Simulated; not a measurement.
# From the elastic tensor of MgO to moduli and sound speeds

Computed with DFT PBE, scalar-relativistic, plane waves, PAW. Cutoff 420 eV, 10×10×10 k-points (Γ-centred), fixed occupations. No spin polarisation.

The structure is cubic, space group Fm-3m (No. 225). Conventional cell: a = 4.254 Å, b = 4.254 Å, c = 4.254 Å, α = 90.00°, β = 90.00°, γ = 90.00°. Mg (site symmetry m-3m) is surrounded by 6 O at 2.13 Å. O (site symmetry m-3m) is surrounded by 6 Mg at 2.13 Å.

Relaxed-ion constants (GPa, on the Cartesian axes of the calculation):
C11 = 266.7, C12 = 89.9, C13 = 89.9, C22 = 266.7, C23 = 89.9, C33 = 266.7, C44 = 141.1, C55 = 141.1, C66 = 141.1 GPa; the others vanish.

Density 3.478 g/cm³; 2 atoms in 19.24 Å³.

The values that follow are for a polycrystal of randomly turned grains, by Hill's mean where one number stands.

With S = C⁻¹: B_V = (C11+C22+C33+2(C12+C13+C23))/9, G_V = (C11+C22+C33−C12−C13−C23+3(C44+C55+C66))/15, 1/B_R = S11+S22+S33+2(S12+S13+S23), 15/G_R = 4(S11+S22+S33−S12−S13−S23)+3(S44+S55+S66); Hill is their mean. Then v_l = √((B+4G/3)/ρ), v_t = √(G/ρ), v_m = [(2/v_t³+1/v_l³)/3]^(−1/3) and Θ = (ħ/k_B)·v_m·(6π²n/V)^(1/3) for n atoms in the volume V; E = 9BG/(3B+G), ν = (3B−2G)/(2(3B+G)) and A^U = 5G_V/G_R + B_V/B_R − 6.

```
Bulk modulus, Voigt / Reuss / Hill          : 148.8 / 148.8 / 148.8 GPa
Shear modulus, Voigt / Reuss / Hill         : 120.0 / 113.9 / 117.0 GPa
Young's modulus                             : 278 GPa
Poisson ratio                               : 0.189
Pugh ratio B/G                              : 1.27
Universal anisotropy index                  : 0.27
Longitudinal and transverse sound speeds    : 9361 and 5799 m/s
Debye temperature from the mean sound speed : 895 K
```

Cost: 1 run of about 0.11 core-minutes, on Intel Xeon Platinum 8488C (Sapphire Rapids) (shared hosts).

The crystal is stiff and only moderately anisotropic, as expected for small, doubly charged ions in the rocksalt structure. C44 exceeds half the difference between C11 and C12, so the crystal is stiffest along ⟨111⟩ and softest along the Mg–O bond directions. Long-range electrostatics favours this order: it resists the shear that bends the bond angles, but weakens resistance to the tetragonal shear that changes bond lengths.

C12 lies well below C44, whereas purely central pair forces would make them equal. The usual explanation is the oxide ion, whose size and charge cloud adapt to the surrounding cations, giving many-body forces.

The lattice parameter is somewhat larger and the elastic constants are lower than the well-known experimental values, consistent with PBE's tendency to underbind such oxides. The sound speeds and Debye temperature probably inherit this softness. The low Pugh ratio fits the brittleness of polycrystalline MgO, but does not describe dislocation glide, which lets single crystals deform plastically.
